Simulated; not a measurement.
**Ba2CaMoO6: relaxation**

Input:

```yaml
crystal:
  lattice:
    - [0.0, 4.170328, 4.170328]
    - [4.170328, 0.0, 4.170328]
    - [4.170328, 4.170328, 0.0]
  atoms:
    - { symbol: Ba, position: [0.25, 0.25, 0.25] }
    - { symbol: Ba, position: [0.75, 0.75, 0.75] }
    - { symbol: Ca, position: [0.0, 0.0, 0.0] }
    - { symbol: Mo, position: [0.5, 0.5, 0.5] }
    - { symbol: O, position: [0.72814, 0.27186, 0.27186] }
    - { symbol: O, position: [0.27186, 0.72814, 0.27186] }
    - { symbol: O, position: [0.27186, 0.72814, 0.72814] }
    - { symbol: O, position: [0.72814, 0.27186, 0.72814] }
    - { symbol: O, position: [0.27186, 0.27186, 0.72814] }
    - { symbol: O, position: [0.72814, 0.72814, 0.27186] }
  symmetry: { tolerance: 0.0003 }
kpoints:
  mp_grid: { grid: [5, 5, 5], shift: [0, 0, 0] }
magnetization:
  spin_polarized: false
scf:
  occupations: { method: fermi_dirac }
  lower_state_search: "off"
hamiltonian:
  pseudopotentials: { kind: paw }
  xc: pbe
basis:
  ecutwfc: 420
  fft_grid_basis: typed
relax:
  max_steps: 60
  cell: { p_target: 0.0 }
  f_tol: 0.03
output:
  forces: true
  stress: true
  eigenvalues: true
  bader: true
  populations: true
  elf: true
  write_potential: true
  volumetric_format: npy
  dos:
    e_range: [-12, 8]
    de: 0.05
    projected: { site_lists: { Ba: [Ba], Ca: [Ca], Mo: [Mo], O: [O] } }
  write_density: true
checkpoint:
  read: saved_state
```

The command:

```bash
dft run input.yaml --threads 2 --pin off --max-ram 3584MiB --backend cpu --events-out ev --progress --plain --runs-dir out
```

Origin of the cell: a database entry, scaled a little.

The smearing width isn't typed, so it takes its default of 0.1 eV.

The saved state is a converged single point of the same cell.

Steps («new basis» is an SCF on plane waves selected anew at the same cell):

```
step  ΔF (meV/atom)  max force component (eV/Å)  P (GPa)  volume (Å³)  SCF iterations   step was
   1            0.0                       0.701     6.18       145.06               6   accepted
   2           -8.0                       0.111    -1.36       152.60               6   accepted
   3           -9.7                       0.043    -0.07       150.71               6   accepted
   4           -9.8                       0.005     0.02       150.49               6   accepted
   5          -11.8                       0.004     0.25       150.49               6  new basis
   6          -11.7                       0.001     0.01       150.80               6   accepted
   7          -11.8                       0.001     0.01       150.80               8  new basis
```

Step 1, with forces in eV/Å:

```xyz
10
Lattice="0.000 4.170 4.170 4.170 0.000 4.170 4.170 4.170 0.000" Properties=species:S:1:pos:R:3:forces:R:3 pbc="T T T" step=1
Ba    2.085    2.085    2.085    0.000    0.000    0.000
Ba    6.255    6.255    6.255    0.000    0.000    0.000
Ca    0.000    0.000    0.000    0.000    0.000    0.000
Mo    4.170    4.170    4.170    0.000    0.000    0.000
O     2.267    4.170    4.170   -0.701    0.000    0.000
O     4.170    2.267    4.170    0.000   -0.701    0.000
O     6.073    4.170    4.170    0.701    0.000    0.000
O     4.170    6.073    4.170    0.000    0.701    0.000
O     4.170    4.170    2.267    0.000    0.000   -0.701
O     4.170    4.170    6.073    0.000    0.000    0.701
```

Step 2, with forces in eV/Å:

```xyz
10
Lattice="0.000 4.241 4.241 4.241 0.000 4.241 4.241 4.241 0.000" Properties=species:S:1:pos:R:3:forces:R:3 pbc="T T T" step=2
Ba    2.121    2.121    2.121    0.000    0.000    0.000
Ba    6.362    6.362    6.362    0.000    0.000    0.000
Ca    0.000    0.000    0.000    0.000    0.000    0.000
Mo    4.241    4.241    4.241    0.000    0.000    0.000
O     2.307    4.241    4.241   -0.111    0.000    0.000
O     4.241    2.307    4.241    0.000   -0.111    0.000
O     6.175    4.241    4.241    0.111    0.000    0.000
O     4.241    6.175    4.241    0.000    0.111    0.000
O     4.241    4.241    2.307    0.000    0.000   -0.111
O     4.241    4.241    6.175    0.000    0.000    0.111
```

Step 3, with forces in eV/Å:

```xyz
10
Lattice="0.000 4.224 4.224 4.224 0.000 4.224 4.224 4.224 0.000" Properties=species:S:1:pos:R:3:forces:R:3 pbc="T T T" step=3
Ba    2.112    2.112    2.112    0.000    0.000    0.000
Ba    6.336    6.336    6.336    0.000    0.000    0.000
Ca    0.000    0.000    0.000    0.000    0.000    0.000
Mo    4.224    4.224    4.224    0.000    0.000    0.000
O     2.292    4.224    4.224   -0.043    0.000    0.000
O     4.224    2.292    4.224    0.000   -0.043    0.000
O     6.156    4.224    4.224    0.043    0.000    0.000
O     4.224    6.156    4.224    0.000    0.043    0.000
O     4.224    4.224    2.292    0.000    0.000   -0.043
O     4.224    4.224    6.156    0.000    0.000    0.043
```

Step 5, with forces in eV/Å:

```xyz
10
Lattice="0.000 4.222 4.222 4.222 0.000 4.222 4.222 4.222 0.000" Properties=species:S:1:pos:R:3:forces:R:3 pbc="T T T" step=5
Ba    2.111    2.111    2.111    0.000    0.000    0.000
Ba    6.333    6.333    6.333    0.000    0.000    0.000
Ca    0.000    0.000    0.000    0.000    0.000    0.000
Mo    4.222    4.222    4.222    0.000    0.000    0.000
O     2.289    4.222    4.222   -0.004    0.000    0.000
O     4.222    2.289    4.222    0.000   -0.004    0.000
O     6.154    4.222    4.222    0.004    0.000    0.000
O     4.222    6.154    4.222    0.000    0.004    0.000
O     4.222    4.222    2.289    0.000    0.000   -0.004
O     4.222    4.222    6.154    0.000    0.000    0.004
```

Step 7, with forces in eV/Å:

```xyz
10
Lattice="0.000 4.225 4.225 4.225 0.000 4.225 4.225 4.225 0.000" Properties=species:S:1:pos:R:3:forces:R:3 pbc="T T T" step=7
Ba    2.112    2.112    2.112    0.000    0.000    0.000
Ba    6.337    6.337    6.337    0.000    0.000    0.000
Ca    0.000    0.000    0.000    0.000    0.000    0.000
Mo    4.225    4.225    4.225    0.000    0.000    0.000
O     2.291    4.225    4.225    0.001    0.000    0.000
O     4.225    2.291    4.225    0.000    0.001    0.000
O     6.158    4.225    4.225   -0.001    0.000    0.000
O     4.225    6.158    4.225    0.000   -0.001    0.000
O     4.225    4.225    2.291    0.000    0.000    0.001
O     4.225    4.225    6.158    0.000    0.000   -0.001
```

```
Free energy lowered by                                                                 : 11.8 meV/atom
Volume change                                                                          : 3.96 %
Final pressure                                                                         : 0.01 GPa
Relaxation steps listed                                                                : 7
Formation energy (elements under the same functional, gases as molecules, uncorrected) : -2.690 eV/atom
Gap on the mesh                                                                        : 2.15 eV
```

Caveats: the relaxation held the start's symmetry, so the end may be a saddle point.

Time: 49 s on 2 threads of Arm Neoverse V2 (shared host), peak memory 0.5 GiB, from a saved density.
